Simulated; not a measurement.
# Cs2PdI2Br4: one candidate structure

Where does Cs2PdI2Br4 go from the start given, structure reported for this formula (I4/mmm, No. 139)?

Program: an electronic-structure code. Level of theory: DFT PBE, scalar-relativistic, plane waves, PAW. These are calculated values, not measurements.

## (1) Starting point

Symmetry: I4/mmm, No. 139, tetragonal system. The conventional cell has a = 8.490 Å, b = 8.490 Å, c = 9.085 Å, α = 90.00°, β = 90.00°, γ = 90.00°. Cs (site symmetry -4m2) is surrounded by 8 Br at 3.81 Å and 4 I at 4.34 Å. Pd (site symmetry 4/mmm) has 4 Br at 2.44 Å and 2 I at 3.16 Å in its first shell of neighbours. I (site symmetry 4mm) is surrounded by 1 I at 2.76 Å and 1 Pd at 3.16 Å. Br (site symmetry m2m) is surrounded by 1 Pd at 2.44 Å.

As a file:

```cif
data_structure
_symmetry_space_group_name_H-M 'I4/mmm'
_symmetry_Int_Tables_number 139
_cell_length_a 8.4896
_cell_length_b 8.4896
_cell_length_c 9.0853
_cell_angle_alpha 90.000
_cell_angle_beta 90.000
_cell_angle_gamma 90.000
_cell_volume 654.81
loop_
_atom_site_label
_atom_site_type_symbol
_atom_site_symmetry_multiplicity
_atom_site_Wyckoff_symbol
_atom_site_fract_x
_atom_site_fract_y
_atom_site_fract_z
_atom_site_occupancy
Cs1 Cs 4 d 0.00000 0.50000 0.25000 1
Pd1 Pd 2 a 0.00000 0.00000 0.00000 1
I1 I 4 e 0.00000 0.00000 0.34815 1
Br1 Br 8 h 0.20356 0.20356 0.00000 1
```

## (2) A first look at the start

input.yaml

```yaml
crystal:
  lattice:
    - [-4.2448, 4.2448, 4.54265]
    - [4.2448, -4.2448, 4.54265]
    - [4.2448, 4.2448, -4.54265]
  atoms:
    - { symbol: Cs, position: [0.75, 0.25, 0.5] }
    - { symbol: Cs, position: [0.25, 0.75, 0.5] }
    - { symbol: Pd, position: [0.0, 0.0, 0.0] }
    - { symbol: I, position: [0.34815, 0.34815, 0.0] }
    - { symbol: I, position: [0.65185, 0.65185, 0.0] }
    - { symbol: Br, position: [0.20356, 0.20356, 0.40712] }
    - { symbol: Br, position: [0.20356, 0.79644, 0.0] }
    - { symbol: Br, position: [0.79644, 0.79644, 0.59288] }
    - { symbol: Br, position: [0.79644, 0.20356, 0.0] }
basis:
  ecutwfc: 420
kpoints:
  mp_grid: { grid: [4, 4, 4] }
hamiltonian:
  xc: pbe
scf:
  occupations: { method: gaussian, width: 0.1 }
  lower_state_search: "off"
output:
  forces: true
  stress: true
  eigenvalues: true
```

On the command line:

```
$ dft run input.yaml --threads 1 --pin off --max-ram 2560MiB --backend cpu --events-out ev --progress --plain --runs-dir out
```

Output, cut to the lines that bear on the results:

```text
[...]
SCF converged after 7 iterations
Free energy (F): -44481.511914 eV
[...]
E sigma→0 (E₀):  -44481.511914 eV
Fermi energy:    4.800628 eV
[...]
--- Forces (eV/Å), atoms counted from 1 ---
  atom   1  Cs     0.00000000     0.00000000     0.00000000
  atom   2  Cs    -0.00000000     0.00000000    -0.00000000
  atom   3  Pd     0.00000000     0.00000000     0.00000000
  atom   4  I      0.00000000     0.00000000    -0.62624386
  atom   5  I     -0.00000000     0.00000000     0.62624386
  atom   6  Br     0.15128614     0.15128614    -0.00000000
  atom   7  Br    -0.15128614     0.15128614     0.00000000
  atom   8  Br    -0.15128614    -0.15128614     0.00000000
[...]
--- Stress (GPa, compression-positive) ---
        1.366468       0.000000       0.000000
        0.000000       1.366468      -0.000000
        0.000000      -0.000000       1.393882
  P = ⅓ Tr σ = 1.3756 GPa (13.756 kbar)
--- Band table (eV; the first three rows and the last of 13) ---
[...]
```

Run time: 22 s. Hardware: 1 thread of Arm Neoverse V1, shared host; peak memory 0.66 GiB.

Read-out: pressure 1.4 GPa, largest force 0.63 eV/Å, gap on this mesh 0.88 eV. Stress or forces are large, so a loose relaxation on a coarse mesh comes first.

## (3) A loose first relaxation

Edit input.yaml of step 2 so:

```diff
@@ -28 +28,6 @@
   eigenvalues: true
+relax:
+  adjacent_minimum: "off"
+  f_tol: 0.04
+  max_steps: 70
+  cell: { stress_tol: 0.4 }
```

On the command line:

```
$ dft run input.yaml --threads 1 --pin off --max-ram 2560MiB --backend cpu --events-out ev --progress --plain --runs-dir out
```

Output:

```text
Warning: RAYON_NUM_THREADS=1 ignored (pool sized by the plan → 1); use --threads N
Engine: dft, aarch64-unknown-linux-gnu
Pseudopotentials: kind: paw
Pseudopotential: Cs, paw, valence charge 9, recommended cutoff 420 eV (normal), Cs.paw
Pseudopotential: Pd, paw, valence charge 18, recommended cutoff 420 eV (normal), Pd.paw
Pseudopotential: I, paw, valence charge 17, recommended cutoff 420 eV (normal), I.paw
Pseudopotential: Br, paw, valence charge 7, recommended cutoff 420 eV (normal), Br.paw
Functional definition: PBE
  parameter kappa = 0.804
  parameter beta = 0.06672455060314922
  exchange = pbe_x(kappa = kappa, mu = beta*pi^2/3)
  correlation = pbe_c(beta = beta)
Crystal: 9 atoms, lattice volume = 327.404 Å³
Basis set: ecut = 420 eV, 6379 PW (Γ), exchange–correlation on 108×108×108 points (8 copies of the dense FFT grid, shifted against one another)
Bands: 59, of which v1, the nominal top of the filled ones, is band 49 counted from 1 (48 counted from 0)
Symmetry: 16 space group operations
Space group: I4/mmm (ITA 139), of the structure as read, at distance tolerance 6.9e-5 Å
k-points: 13 of 64
Non-local potential: Cs, projectors of the file, l = 0: 3, l = 1: 2, l = 2: 2, l = 3: 2
Non-local potential: Pd, projectors of the file, l = 0: 2, l = 1: 2, l = 2: 2, l = 3: 1
Non-local potential: I, projectors of the file, l = 0: 2, l = 1: 2, l = 2: 2, l = 3: 2
Non-local potential: Br, projectors of the file, l = 0: 2, l = 1: 2, l = 2: 2
PAW form: soft (Blöchl's): semilocal exchange-correlation on the pseudo side does not see the compensation charge
PAW one-centre angular grid: Cs, 194 points (default); XC on 64 Gauss nodes
PAW one-centre angular grid: Pd, 590 points (default); XC on 64 Gauss nodes
PAW one-centre angular grid: I, 590 points (default); XC on 64 Gauss nodes
PAW one-centre angular grid: Br, 110 points (default); XC on 64 Gauss nodes
Initial density: superposition of atomic densities (neutral atoms: chi_scale 0, normalization atom), corrected by the library's trained network
Initial wavefunctions: pseudopotential atomic-orbital guess
Functional: x = pbe(κ = 0.804, μ = 0.2195149727645171), c = pbe(β = 0.06672455060314922)
SCF iter   1: F=—  HF=-44481.509861 eV  |F-HF|=—  |Δ(HF+E_count)|=         —  Δρ=1.72e-3  dr2=9.26e-3  ethr=1.77e-3  ⟨swp⟩=10.3  Hψ=3944  notcnv=0  defer=13
preconditioner: auto → Resta (q_TF=auto, 2.231 Å⁻¹)  ε∞=3.7  [insulator: Δε(μ)=0.880 eV  Ē_g=10.064 eV  σ=0.100 eV  W_gap=1.00  n_scr=62 (ndim 8)  ℏωp=16.7 eV  f_vac=0.037  D(μ)=0.00/eV (n_scr^D=0)  ε∞_Penn≈3.7]
SCF iter   2: F=—  HF=-44481.512275 eV  |F-HF|=—  |Δ(HF+E_count)|=   2.41e-3  Δρ=1.23e-3  dr2=5.01e-3  ethr=9.45e-6  ⟨swp⟩=2.5  Hψ=1645  notcnv=0  defer=18
SCF iter   3: F=—  HF=-44481.511732 eV  |F-HF|=—  |Δ(HF+E_count)|=   5.44e-4  Δρ=5.38e-4  dr2=4.58e-4  ethr=5.11e-6  ⟨swp⟩=2.0  Hψ=1154  notcnv=0  defer=18
SCF iter   4: F=—  HF=-44481.511970 eV  |F-HF|=—  |Δ(HF+E_count)|=   2.38e-4  Δρ=9.81e-5  dr2=2.73e-5  ethr=4.68e-7  ⟨swp⟩=2.0  Hψ=1330  notcnv=0  defer=18
SCF iter   5: F=—  HF=-44481.511907 eV  |F-HF|=—  |Δ(HF+E_count)|=   6.30e-5  Δρ=4.56e-5  dr2=5.45e-6  ethr=2.79e-8  ⟨swp⟩=2.0  Hψ=939  notcnv=0  defer=18
SCF iter   6: F=—  HF=-44481.511914 eV  |F-HF|=—  |Δ(HF+E_count)|=   6.86e-6  Δρ=7.83e-6  dr2=2.93e-7  ethr=5.56e-9  ⟨swp⟩=2.0  Hψ=1141  notcnv=0  defer=18
SCF iter   7: F=-44481.511914 eV  HF=-44481.511914 eV  |F-HF|=7.28e-9  |Δ(HF+E_count)|=   1.97e-7  Δρ=2.92e-6  dr2=4.60e-8  ethr=1.02e-10  ⟨swp⟩=14.7  Hψ=4178  notcnv=0
SCF 1 converged in 7 iterations: F = -44481.511914 eV  dr2 = 4.60e-8
relax step   1: F+E_penalty+E_count = -44481.51191398 eV  Δ(F+E_penalty+E_count) = +0.000e0 eV  max|allowed force component| = 6.262e-1 eV/Å  Δτ_max = 0.0000 Å  P = +1.376 GPa  Ω = 327.404 Å³  (7 SCF iters, dr2 threshold 1.00e-7 eV, accepted)
Crystal: 9 atoms, lattice volume = 339.997 Å³
Basis set: ecut = 420 eV, 6651 PW (Γ), exchange–correlation on 108×108×108 points (8 copies of the dense FFT grid, shifted against one another)
Initial density: handed on by an earlier stage of this run
Initial wavefunctions: those handed on with the density
iter 1 solved again at ethr=2.95e-5 eV; its pass at ethr=3.10e-3 eV (dr2=2.89e-2 eV) is discarded
SCF iter   1: F=—  HF=-44481.604446 eV  |F-HF|=—  |Δ(HF+E_count)|=         —  Δρ=2.44e-3  dr2=2.89e-2  ethr=2.95e-5  ⟨swp⟩=3.0  Hψ=3913  notcnv=0  defer=1
preconditioner: auto → Resta (q_TF=auto, 2.217 Å⁻¹)  ε∞=3.7  [insulator: Δε(μ)=0.612 eV  Ē_g=9.956 eV  σ=0.100 eV  W_gap=1.00  n_scr=62 (ndim 8)  ℏωp=16.4 eV  f_vac=0.046  D(μ)=0.00/eV (n_scr^D=0)  ε∞_Penn≈3.7]
SCF iter   2: F=—  HF=-44481.596603 eV  |F-HF|=—  |Δ(HF+E_count)|=   7.84e-3  Δρ=1.10e-3  dr2=8.30e-3  ethr=2.95e-5  ⟨swp⟩=1.9  Hψ=863  notcnv=0
SCF iter   3: F=—  HF=-44481.593691 eV  |F-HF|=—  |Δ(HF+E_count)|=   2.91e-3  Δρ=2.79e-4  dr2=6.97e-4  ethr=8.46e-6  ⟨swp⟩=2.0  Hψ=1036  notcnv=0
SCF iter   4: F=—  HF=-44481.593563 eV  |F-HF|=—  |Δ(HF+E_count)|=   1.29e-4  Δρ=4.17e-4  dr2=8.91e-4  ethr=7.11e-7  ⟨swp⟩=2.0  Hψ=1391  notcnv=0
SCF iter   5: F=—  HF=-44481.593475 eV  |F-HF|=—  |Δ(HF+E_count)|=   8.80e-5  Δρ=2.24e-4  dr2=2.57e-4  ethr=7.11e-7  ⟨swp⟩=2.0  Hψ=1381  notcnv=0
SCF iter   6: F=—  HF=-44481.593444 eV  |F-HF|=—  |Δ(HF+E_count)|=   3.03e-5  Δρ=6.31e-5  dr2=2.24e-5  ethr=2.62e-7  ⟨swp⟩=1.9  Hψ=817  notcnv=0
SCF iter   7: F=-44481.593443 eV  HF=-44481.593444 eV  |F-HF|=1.88e-7  |Δ(HF+E_count)|=   6.43e-7  Δρ=1.17e-5  dr2=5.23e-7  ethr=9.18e-10  ⟨swp⟩=12.3  Hψ=4947  notcnv=0
SCF 2 converged in 7 iterations: F = -44481.593443 eV  dr2 = 5.23e-7
relax step   2: F+E_penalty+E_count = -44481.59344350 eV  Δ(F+E_penalty+E_count) = -8.153e-2 eV  max|allowed force component| = 2.217e-2 eV/Å  Δτ_max = 0.0454 Å  P = +0.161 GPa  Ω = 339.997 Å³  energy of the carried Pulay correction = -1.012e-3 eV  (7 SCF iters, dr2 threshold 9.00e-7 eV, accepted)
Initial wavefunctions: pseudopotential atomic-orbital guess (no wavefunctions were taken with the density)
iter 1 solved again at ethr=7.33e-7 eV; its pass at ethr=3.10e-3 eV (dr2=7.18e-4 eV) is discarded
SCF iter   1: F=—  HF=-44481.576918 eV  |F-HF|=—  |Δ(HF+E_count)|=         —  Δρ=3.57e-4  dr2=1.24e-5  ethr=7.33e-7  ⟨swp⟩=3.8  Hψ=5993  notcnv=0
preconditioner: auto → Resta (q_TF=auto, 2.217 Å⁻¹)  ε∞=3.7  [insulator: Δε(μ)=0.652 eV  Ē_g=9.944 eV  σ=0.100 eV  W_gap=1.00  n_scr=62 (ndim 8)  ℏωp=16.4 eV  f_vac=0.045  D(μ)=0.00/eV (n_scr^D=0)  ε∞_Penn≈3.7]
SCF iter   2: F=—  HF=-44481.590047 eV  |F-HF|=—  |Δ(HF+E_count)|=   1.31e-2  Δρ=1.80e-4  dr2=2.66e-6  ethr=1.26e-8  ⟨swp⟩=2.2  Hψ=1224  notcnv=0
SCF iter   3: F=—  HF=-44481.594187 eV  |F-HF|=—  |Δ(HF+E_count)|=   4.14e-3  Δρ=3.44e-5  dr2=7.84e-7  ethr=2.71e-9  ⟨swp⟩=2.0  Hψ=1218  notcnv=0
SCF iter   4: F=—  HF=-44481.594321 eV  |F-HF|=—  |Δ(HF+E_count)|=   1.34e-4  Δρ=1.59e-5  dr2=8.95e-7  ethr=8.00e-10  ⟨swp⟩=2.3  Hψ=1397  notcnv=0
SCF iter   5: F=—  HF=-44481.594330 eV  |F-HF|=—  |Δ(HF+E_count)|=   8.42e-6  Δρ=1.77e-6  dr2=1.40e-8  ethr=8.00e-10  ⟨swp⟩=2.0  Hψ=1021  notcnv=0
SCF iter   6: F=-44481.594330 eV  HF=-44481.594330 eV  |F-HF|=6.53e-9  |Δ(HF+E_count)|=   1.11e-7  Δρ=4.93e-7  dr2=1.26e-9  ethr=5.88e-12  ⟨swp⟩=10.2  Hψ=3630  notcnv=0
SCF 3 converged in 6 iterations: F = -44481.594330 eV  dr2 = 1.26e-9
relax step   3: F+E_penalty+E_count = -44481.59432970 eV  Δ(F+E_penalty+E_count) = -8.862e-4 eV  max|allowed force component| = 2.232e-2 eV/Å  Δτ_max = 0.0000 Å  P = +0.158 GPa  Ω = 339.997 Å³  stress off target by 2.54e-1 GPa  SCF on the basis re-selected at this cell (its energy is not comparable with the rows above)  (6 SCF iters)
basis re-selected at this cell: Δ(F+E_penalty+E_count) = -8.862e-4 eV, ΔP = -0.003 GPa vs the last step (what re-selecting the basis moved, of the pressure what is left beyond the Pulay correction that the steps carried, after the strain that the cell walked since its last selection, with what the two solves' SCF thresholds leave and, on support functions, any second-order correction that the steps lacked; it is no measure of the basis error at this ecutwfc). This SCF's stress stands 2.54e-1 GPa from its target on what of the cell is left free (relax.cell.stress_tol is 4.00e-1 GPa) and its largest allowed force component is 2.23e-2 eV/Å (relax.f_tol is 4.00e-2 eV/Å): within both
SCF converged after 6 iterations
Free energy (F): -44481.594330 eV
Harris-Foulkes:  -44481.594330 eV  (|F-HF|=6.53e-9)
Internal energy: -44481.594330 eV  (E = F + TS)
E sigma→0 (E₀):  -44481.594330 eV
Entropy (-TS):   -0.000000 eV (-0.000 meV/atom)
Fermi energy:    4.252392 eV
--- Per-component energies (eV) ---
  E_band       = -1368.374386
  E_kinetic    = 1705.809746
  E_local      = -10391.624373  (includes V_loc(G=0)·N_el)
  E_nonlocal   = 375.103657
  E_hartree    = 4660.963422
  E_xc         = -1829.654377
  E_vxc        = -1133.534546  (∫ρ·V_xc dr)
  E_paw        = -32500.450482  (= ΣΔE_a)
  E_vpaw       = -1246.056114  (= ΣTr[D̂ρ^β])
  E_aug_tail   = 0.000165  (compensation charges beyond the density's cutoff)
  E_ewald      = -6501.742088
  E_smearing   = -0.000000  (= −TS)
  E_closure    = 0.000000  (closes the sum)
  Σ components = -44481.594330   (vs F -44481.594330, Δ=0.00e0)
--- Forces (eV/Å), atoms counted from 1 ---
  atom   1  Cs    -0.00000000     0.00000000     0.00000000
  atom   2  Cs     0.00000000    -0.00000000     0.00000000
  atom   3  Pd     0.00000000     0.00000000     0.00000000
  atom   4  I      0.00000000     0.00000000     0.02232402
  atom   5  I     -0.00000000    -0.00000000    -0.02232402
  atom   6  Br    -0.02061004    -0.02061004     0.00000000
  atom   7  Br     0.02061004    -0.02061004     0.00000000
  atom   8  Br     0.02061004     0.02061004     0.00000000
  atom   9  Br    -0.02061004     0.02061004    -0.00000000
  max |Σ_I F_I| component: 6.94e-18 eV/Å
--- Stress (GPa, compression-positive) ---
        0.253955       0.000000       0.000000
        0.000000       0.253955       0.000000
       -0.000000       0.000000      -0.035109
  P = ⅓ Tr σ = 0.1576 GPa (1.576 kbar)
--- Band table (eV; the first three rows and the last of 13) ---
  k-point 0: bands = ["-80.0156", "-45.9136", "-45.9136", "-45.3872", "-40.5656", "-40.5130", "-40.4430", "-40.4430", "-40.4293", "-40.4293", "-40.1280", "-40.1273", "-40.1269", "-40.1262", "-16.3994", "-16.3756", "-10.0711", "-9.6966", "-9.6966", "-9.6331", "-8.4121", "-7.0403", "-3.5176", "-3.2551", "-3.2551", "-3.2317", "-3.2317", "-3.1154", "-0.4105", "-0.0872", "0.3553", "0.6022", "0.9565", "0.9565", "1.1444", "1.1444", "2.0397", "2.5552", "2.5552", "2.8755", "3.0485", "3.0485", "3.1358", "3.1358", "3.2077", "3.2675", "3.5257", "3.9141", "3.9141", "4.8289", "5.3289", "8.0201", "8.8771", "9.3724", "9.4918", "9.5225", "9.5636", "9.5636", "10.0310"]
  k-point 1: bands = ["-80.0156", "-45.9136", "-45.9136", "-45.3872", "-40.5656", "-40.5129", "-40.4430", "-40.4430", "-40.4293", "-40.4293", "-40.1280", "-40.1273", "-40.1269", "-40.1262", "-16.3986", "-16.3759", "-10.0571", "-9.7114", "-9.6992", "-9.6378", "-8.4207", "-7.0449", "-3.4841", "-3.2529", "-3.2193", "-3.2170", "-3.1981", "-3.1108", "-0.3378", "-0.1409", "0.2678", "0.5738", "0.9629", "1.0728", "1.2391", "1.4021", "1.9925", "2.2570", "2.4427", "2.6784", "2.7021", "2.9859", "3.1383", "3.1567", "3.2861", "3.3763", "3.5348", "3.5914", "3.9079", "4.7821", "5.4011", "8.5704", "9.0501", "9.4596", "9.5108", "9.9158", "9.9892", "10.3090", "10.3372"]
  k-point 2: bands = ["-80.0156", "-45.9136", "-45.9136", "-45.3872", "-40.5656", "-40.5130", "-40.4430", "-40.4430", "-40.4293", "-40.4293", "-40.1280", "-40.1273", "-40.1269", "-40.1262", "-16.3979", "-16.3762", "-10.0455", "-9.7155", "-9.7017", "-9.6491", "-8.4315", "-7.0495", "-3.4479", "-3.2528", "-3.2068", "-3.1792", "-3.1635", "-3.1065", "-0.2661", "-0.0498", "0.2608", "0.5443", "0.9700", "0.9984", "1.3131", "1.3408", "1.8829", "1.9654", "2.3493", "2.6851", "2.9303", "2.9327", "3.0454", "3.2167", "3.2254", "3.2622", "3.4581", "3.6107", "3.9022", "4.7089", "5.2279", "9.0520", "9.4092", "9.7679", "9.8672", "10.3143", "10.4827", "10.5578", "10.6477"]
  k-point 12: bands = ["-80.0156", "-45.9136", "-45.9136", "-45.3872", "-40.5656", "-40.5129", "-40.4430", "-40.4430", "-40.4293", "-40.4293", "-40.1280", "-40.1273", "-40.1269", "-40.1262", "-16.3965", "-16.3769", "-10.0398", "-9.7290", "-9.7290", "-9.6109", "-8.4654", "-7.0490", "-3.4005", "-3.1881", "-3.1881", "-3.1715", "-3.1715", "-3.0967", "-0.0798", "0.0012", "0.0714", "0.4169", "1.1920", "1.1920", "1.3372", "1.3372", "1.7288", "2.2661", "2.2661", "2.3616", "2.8140", "2.8140", "2.9552", "3.1773", "3.1932", "3.1932", "3.3780", "3.6297", "3.6297", "4.5659", "5.3040", "9.0250", "9.3924", "10.1960", "10.2085", "10.3289", "10.5319", "10.5319", "10.7747"]
--- Relaxed structure (2 steps of the walk, 2 accepted, 1 SCFs on fresh bases) ---
  F+E_penalty+E_count = -44481.59432970 eV   max|allowed force component| = 2.232e-2 eV/Å   (the final SCF, on the basis selected at the relaxed cell)
  cell:  # Å, volume = 339.9969 Å³
    - [-4.303056122598077, 4.303056122598077, 4.5905104679450215]
    - [4.303056122598077, -4.303056122598077, 4.5905104679450215]
    - [4.303056122598077, 4.303056122598077, -4.5905104679450215]
  atoms:
    - { symbol: Cs, position: [0.75, 0.25, 0.5] }
    - { symbol: Cs, position: [0.25, 0.75, 0.5] }
    - { symbol: Pd, position: [-1.7256011293635673e-19, -1.7539810078157857e-19, -8.513963535664123e-21] }
    - { symbol: I, position: [0.34315742824871504, 0.34315742824871504, -8.513963535665382e-21] }
    - { symbol: I, position: [0.6568425717512849, 0.6568425717512849, -8.51396353566529e-21] }
    - { symbol: Br, position: [0.2033381151366437, 0.2033381151366437, 0.4066762302732874] }
    - { symbol: Br, position: [0.20333811513664368, 0.7966618848633563, 0.0] }
    - { symbol: Br, position: [0.7966618848633563, 0.7966618848633563, 0.5933237697267126] }
    - { symbol: Br, position: [0.7966618848633563, 0.20333811513664368, 0.0] }
```

Wall time 75 s (1 thread of Arm Neoverse V1, shared host); peak memory 0.69 GiB.

The steps of the relaxation:

```csv
step,energy from step 1 (eV/cell),largest force component (eV/Å),pressure (GPa),volume (Å³)
1,0.0000,0.6262,1.38,327.40
2,-0.0815,0.0222,0.16,340.00
3,-0.0824,0.0223,0.16,340.00
```

Step 1 is the start. Step 3 repeats the geometry before it on a plane-wave basis chosen anew for that cell, so its energy need not be comparable with the rows above.

Lengths and angles in the start's conventional setting:

|  | before | after | change |
| --- | --- | --- | --- |
| a (Å) | 8.490 | 8.606 | +1.4 % |
| b (Å) | 8.490 | 8.606 | +1.4 % |
| c (Å) | 9.085 | 9.181 | +1.1 % |
| volume (Å³/atom) | 36.38 | 37.78 | +3.8 % |
| shortest distance (Å) | 2.444 | 2.475 | +1.3 % |
| space group (0.01 Å) | I4/mmm | I4/mmm | same |

Forces and stress were held to the start's 16 operations: a distortion of lower symmetry was not tested.

[end of part 1 of 2]
